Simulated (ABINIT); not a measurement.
# NbC (Niobocarbide) in ABINIT: convergence with cutoff

The system is NbC (Niobocarbide).

```
Nb C
1.0
     0.00000    2.23455    2.23455
     2.23455    0.00000    2.23455
     2.23455    2.23455    0.00000
Nb C
1 1
Cartesian
  0.0000 0.0000 0.0000
  2.2346 2.2346 2.2346
```

| Item | Value |
| --- | --- |
| Program | ABINIT 10.8.3 (patched build) |
| Task | single point |
| Functional | PBE |
| Potentials or basis | PseudoDojo NC SR PBE v0.4.1 standard |
| Cutoff | 449 eV |
| k mesh | 10 × 10 × 10 |
| Occupations | methfessel-paxton, width 0.05 eV |
| Spin | no spin polarisation |

These are the settings of the first run; the series varies cutoff, with any setting tied to it.

Hardware: 1 thread of Arm Neoverse V1, with other jobs on the host.

```csv
cutoff,energy less the tightest run (meV/atom),SCF cycles,CPU time (s),peak memory (GiB)
16.5 Ha,2919.20,11,11,0.06
20.5 Ha,1174.19,11,16,0.06
24.5 Ha,421.34,11,21,0.07
28.5 Ha,124.80,11,22,0.07
35 Ha,11.24,11,27,0.07
41 Ha,0.70,12,41,0.08
47 Ha,0.31,12,53,0.09
55.5 Ha,0.07,12,75,0.1
65.5 Ha,0.00,12,83,0.11
```

Against the tightest run, the energy stays within 1 meV/atom from 41 Ha on. The tightest run that finished is the yardstick and may itself not be fully converged.
